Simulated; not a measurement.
Bulk crystal (ScAl) after relaxation:

```cif
data_structure
_symmetry_space_group_name_H-M 'Pm-3m'
_symmetry_Int_Tables_number 221
_cell_length_a 3.3444
_cell_length_b 3.3444
_cell_length_c 3.3444
_cell_angle_alpha 90.000
_cell_angle_beta 90.000
_cell_angle_gamma 90.000
_cell_volume 37.41
loop_
_atom_site_label
_atom_site_type_symbol
_atom_site_symmetry_multiplicity
_atom_site_Wyckoff_symbol
_atom_site_fract_x
_atom_site_fract_y
_atom_site_fract_z
_atom_site_occupancy
Sc1 Sc 1 b 0.50000 0.50000 0.50000 1
Al1 Al 1 a 0.00000 0.00000 0.00000 1
```

Miller indices refer to the conventional cell of Pm-3m (No. 221), a = 3.344 Å, b = 3.344 Å, c = 3.344 Å, α = 90.00°, β = 90.00°, γ = 90.00°.

Computed with an electronic-structure code, DFT PBEsol, scalar-relativistic, plane waves, PAW. Cutoff 420 eV, Gaussian smearing of 0.10 eV, no spin polarisation. A dipole correction acts along the normal.

A relaxed slab with low-index faces, about a nanometre thick, has these properties:

| Item | Value |
| --- | --- |
| Surface energy (mean of both faces) | 1.47 J/m² |
| Work function | 3.81 eV |

Question: Which low-index plane was cut, and which atoms end it?

Answer: The (110) plane, with ScAl in the top plane and ScAl in the bottom one as cut, before relaxation. The planes from bottom to top: ScAl, ScAl, ScAl, ScAl, ScAl.

Run times: 4 of the runs behind this (inputs of 2 to 10 atoms) needed 4.4 s to 3.9 min of wall time each, on 1 to 2 threads of Arm Neoverse V2 or Intel Xeon Platinum 8259CL (Skylake/Cascade Lake). The hosts were shared with other jobs. The program was a development build.
